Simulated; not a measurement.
# Computed properties of Ti₂O

```yaml
crystal:
  lattice:
    - [2.95408, 0.00000, 0.00000]
    - [-1.47704, 2.55831, 0.00000]
    - [0.00000, 0.00000, 4.82234]
  atoms:
    - { symbol: Ti, position: [0.33333, 0.66667, 0.73005] }
    - { symbol: Ti, position: [0.66667, 0.33333, 0.26995] }
    - { symbol: O, position: [0.00000, 0.00000, 0.00000] }
```

Atom numbers follow the list: Ti1, Ti2, O3.

Structure from Materials Project entry mp-1215 (possibly hypothetical), not relaxed further.

Methods: DFT, PBEsol, all-electron LAPW, scalar-relativistic; DFT, PBEsol, PAW with the program's default frozen-core files, scalar-relativistic.

For LAPW: a Γ-centred 16×16×9 k mesh, Fermi–Dirac smearing of 0.05 eV, basis error target 1 meV/atom, no spin polarisation. PAW takes a cutoff of 420 eV at this cell (files made with PBE, cores remade for this functional). The runs share mesh, smearing and spin set-up. Values come from LAPW unless marked.

```yaml
Pressure_at_this_cell: -4.72 GPa
Band_gap: "none: bands cross the Fermi level, a metal"
Stress_xx_yy_zz_compression_positive: -3.91, -3.91, -6.34 GPa
Largest_force: 0.453 eV/Å on Ti1
Density_of_states_at_the_Fermi_level_0.2_eV_bin: 0.99 states/eV per cell
Löwdin_charges_with_0.24_e_of_the_cell_spilling_out_of_the_atomic_basis_so_their_sizes_and_signs_hang_on_that_basis: Ti1 0.48, O3 -0.72 e
Bader_charges_from_the_PAW_run: Ti1 +0.71, O3 -1.41 e
Volume_per_atom: 12.15 Å³
```

Cost: of two timed runs behind this (inputs of 3 atoms), the shorter took 27 s of wall time and the longer 83 s, on one thread (processor not recorded). The program was a development build.
